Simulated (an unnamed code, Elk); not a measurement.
**Code against code: Nb (Im-3m)**

```
CELL_PARAMETERS angstrom
-1.66395 1.66395 1.66395
1.66395 -1.66395 1.66395
1.66395 1.66395 -1.66395
ATOMIC_POSITIONS crystal
Nb 0.00000 0.00000 0.00000
```

Cell and positions are as listed in the database, not relaxed. Both programs use LDA, scalar-relativistic bands, a 12×12×12 mesh for the density and a 20×20×20 mesh for the levels. Elk 11.2.3 with local patches: APW+lo, RKmax 7.5, extra and conduction local orbitals on the fine mesh. The unnamed code: LAPW with a basis error target of 1 meV/atom.

**Question.** How do the interband spectra along x compare, as means of ε₂ over windows of 3 eV (independent particles; Gaussian lines of σ = 0.15 eV in the unnamed code, Lorentzian lines of half width 0.14 eV in Elk)?

**Answer.** 

```csv
window (eV),Elk,unnamed code,unnamed code/Elk
3 to 6,14.76,15.30,1.04
6 to 9,2.83,2.62,0.92
9 to 12,1.91,1.88,0.98
12 to 15,2.28,2.32,1.02
15 to 18,1.24,1.21,0.98
18 to 21,0.53,0.51,0.98
21 to 24,0.28,0.27,0.94
24 to 27,0.20,0.19,0.92
```

Lorentzian tails move some weight between windows, most of all next to a gap or a strong peak.

**Question.** And the Drude plasma energy along x?

**Answer.** Elk's sum at the mesh points (smearing 0.14 eV) gives 8.76 eV, the unnamed code's at the mesh points (smearing 0.027 eV) 8.51 eV, and a sum over the unnamed code's slopes with each state quadratic over its cell 9.16 eV. Sums at mesh points hang on mesh and smearing, so their spread is mostly sampling and not basis.

Keep in mind: cell far from its zero-pressure volume under this functional; the listed cell is idealised, measured hot or off later refinements; these sums move with the mesh, by several per cent and more for small sheets.

Wall times: LDA band structure in the unnamed code, 39 s, on one thread of Intel Xeon 6975P-C (Granite Rapids). The times give a sense of scale. The hosts were shared with other jobs. The unnamed code was a development build.
